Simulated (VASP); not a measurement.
CdTe: relaxation of shape and atoms at fixed volume with PBEsol

The system is CdTe.

```
Cd Te
1.0
     4.29583    0.00000    0.00000
    -2.14791    3.72029    0.00000
     0.00000    0.00000   10.01145
Cd Te
3 3
Direct
  0.00000 0.39243 0.66667
  0.60757 0.60757 0.00000
  0.39243 0.00000 0.33333
  0.00000 0.43542 0.16667
  0.56458 0.56458 0.50000
  0.43542 0.00000 0.83333
```

Measurements of this composition are mostly on another form, of space group No. 216.

```yaml
Program: VASP 6.6.1
Task: relaxation of shape and atoms at fixed volume
Functional: PBEsol
Potentials_or_basis: VASP PAW PBE potentials, release 64 (Cd, Te)
Cutoff: 600 eV
k_mesh: 8 × 8 × 4
Occupations: gaussian, width 0.05 eV
Spin: no spin polarisation
Dipole_correction: no
Further_INCAR_settings: ALGO = Fast; EDIFF = 1e-07; IBRION = 2; EDIFFG = -0.01; NSW = 60; ISIF = 4
```

| Property | Result |
| --- | --- |
| Energy gained by relaxing | 8.7 meV/atom |
| Ionic steps | 10 |
| Pressure after relaxing | 2.9 GPa |
| Largest force after relaxing | 0.004 eV/Å |
| Band gap on the k mesh | none (metal or under the smearing width) |

Forces on the atoms (eV/Å):
```
Cd  -0.002  0.004  0.000
Cd  -0.002 -0.004  0.000
Cd   0.004  0.000  0.000
Te   0.000  0.000  0.000
Te   0.000  0.000  0.000
Te  -0.001  0.000  0.000
```

The path:
| step | energy change (eV) | largest force (eV/Å) | pressure (GPa) | volume (Å³) |
| --- | --- | --- | --- | --- |
| 1 | 0.0000 | 0.1852 | 5.48 | 160.00 |
| 2 | -0.0055 | 0.1573 | 5.35 | 160.00 |
| 3 | -0.0172 | 0.0919 | 4.98 | 160.00 |
| 4 | -0.0220 | 0.1543 | 4.27 | 160.00 |
| 5 | -0.0230 | 0.1387 | 4.46 | 160.00 |
| 6 | -0.0305 | 0.1201 | 4.25 | 160.00 |
| 7 | -0.0449 | 0.0683 | 3.59 | 160.00 |
| 8 | -0.0346 | 0.0601 | 2.37 | 160.00 |
| 9 | -0.0484 | 0.0301 | 3.16 | 160.00 |
| 10 | -0.0525 | 0.0044 | 2.92 | 160.00 |

Final structure:
```cif
data_structure
_symmetry_space_group_name_H-M 'P 1'
_symmetry_Int_Tables_number 1
_cell_length_a 4.2575
_cell_length_b 4.2575
_cell_length_c 10.1924
_cell_angle_alpha 90.000
_cell_angle_beta 90.000
_cell_angle_gamma 120.000
_cell_volume 160.00
loop_
_atom_site_label
_atom_site_type_symbol
_atom_site_fract_x
_atom_site_fract_y
_atom_site_fract_z
_atom_site_occupancy
Cd1 Cd 0.00000 0.35395 0.66667 1
Cd2 Cd 0.64605 0.64605 0.00000 1
Cd3 Cd 0.35395 0.00000 0.33333 1
Te1 Te 0.00000 0.40004 0.16667 1
Te2 Te 0.59996 0.59996 0.50000 1
Te3 Te 0.40004 0.00000 0.83333 1
```

Levels at points of the mesh, in eV from the Fermi level:
| k point | band 24 | band 25 | band 26 | band 27 | band 28 | band 29 | band 30 | band 31 |
| --- | --- | --- | --- | --- | --- | --- | --- | --- |
| (0.00, 0.00, 0.00) | -0.38 | -0.23 | -0.23 | -0.05 | 0.69 | 2.64 | 2.64 | 4.19 |
| (0.50, 0.00, 0.00) | -2.04 | -1.70 | -1.19 | -0.94 | -0.22 | 1.90 | 2.05 | 3.68 |
| (0.00, 0.00, 0.50) | -0.77 | -0.16 | -0.10 | -0.10 | 2.24 | 2.24 | 2.43 | 3.97 |
| (0.50, 0.00, 0.50) | -2.00 | -1.98 | -0.61 | -0.52 | 0.73 | 0.76 | 2.55 | 3.77 |

Run time: 14 min on 1 thread of Intel(R) Xeon(R) 6975P-C (Granite Rapids) (shared host), peak memory 0.45 GiB.

Caveat: the PAW data sets were made with another functional, which shifts forces and pressure a little. The run has no spin-orbit coupling, so splittings on Te are missing.
